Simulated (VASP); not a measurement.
# SiO2 (Quartz): relaxation of cell and atoms with LDA

Crystal: SiO2 (Quartz).

```
Si O
1.0
     4.86227    0.00000    0.00000
    -2.43114    4.21085    0.00000
     0.00000    0.00000    5.36488
Si O
3 6
Cartesian
  2.6065 0.0000 1.7883
  -1.3032 2.2573 3.5766
  1.1279 1.9536 0.0000
  -0.3489 1.7308 4.7672
  1.1067 3.0432 1.1906
  -0.7577 3.6476 2.9789
  1.6734 0.5632 0.5977
  2.0822 2.4800 4.1743
  3.5378 1.1676 2.3860
```

```yaml
Program: VASP 6.6.1
Task: relaxation of cell and atoms
Functional: LDA
Potentials_or_basis: VASP PAW LDA potentials, release 64 (Si, O)
Cutoff: 600 eV
k_mesh: 6 × 6 × 5
Occupations: gaussian, width 0.03 eV
Spin: no spin polarisation
Further_INCAR_settings: ALGO = Normal; EDIFF = 1e-07; IBRION = 2; EDIFFG = -0.005; NSW = 90; ISIF = 3
```

```json
{"Relaxed volume": "12.21 Å³/atom", "Relaxed cell": "a = 4.863 Å, b = 4.863 Å, c = 5.366 Å, α = 90.00°, β = 90.00°, γ = 120.00°", "Space group after relaxing (to 0.05 Å)": "P3_121 (No. 152)", "Energy gained by relaxing": "0.0 meV/atom", "Ionic steps": "7", "Pressure after relaxing": "0.0 GPa", "Largest force after relaxing": "0.005 eV/Å", "Band gap on the k mesh": "5.83 eV, indirect (least direct gap 6.12 eV)"}
```

Forces on the atoms (eV/Å):
```
Si  -0.002  0.000  0.000
Si   0.001 -0.001  0.000
Si   0.001  0.001  0.000
O   -0.004  0.001 -0.002
O    0.002 -0.004 -0.002
O    0.003  0.003 -0.002
O    0.003 -0.003  0.002
O   -0.004 -0.001  0.002
O    0.002  0.004  0.002
```

Final structure:
```cif
data_structure
_symmetry_space_group_name_H-M 'P 1'
_symmetry_Int_Tables_number 1
_cell_length_a 4.8631
_cell_length_b 4.8631
_cell_length_c 5.3656
_cell_angle_alpha 90.000
_cell_angle_beta 90.000
_cell_angle_gamma 120.000
_cell_volume 109.89
loop_
_atom_site_label
_atom_site_type_symbol
_atom_site_fract_x
_atom_site_fract_y
_atom_site_fract_z
_atom_site_occupancy
Si1 Si 0.53614 0.00000 0.33333 1
Si2 Si 0.00000 0.53614 0.66667 1
Si3 Si 0.46386 0.46386 0.00000 1
O1 O 0.13369 0.41103 0.88860 1
O2 O 0.58897 0.72266 0.22193 1
O3 O 0.27734 0.86631 0.55527 1
O4 O 0.41103 0.13369 0.11140 1
O5 O 0.72266 0.58897 0.77807 1
O6 O 0.86631 0.27734 0.44473 1
```

Levels at points of the mesh, in eV from the valence-band top:
```tsv
k point	band 20	band 21	band 22	band 23	band 24	band 25	band 26	band 27	band 28	band 29
(0.00, 0.00, 0.00)	-1.05	-1.05	-0.86	-0.29	-0.29	5.83	9.03	9.03	9.71	9.71
(0.50, 0.00, 0.00)	-1.11	-1.02	-0.73	-0.28	-0.05	8.16	8.86	9.40	9.43	10.43
```

It took 2 min on 4 MPI ranks on Intel(R) Xeon(R) Platinum 8259CL CPU @ 2.50GHz (Skylake/Cascade Lake), on a shared host, peak memory 0.25 GiB a rank.

Caveat: an odd mesh through Γ misses points on the zone boundary, where band edges often lie. Expect the measured gap to be larger: semilocal functionals such as LDA lack the derivative discontinuity.
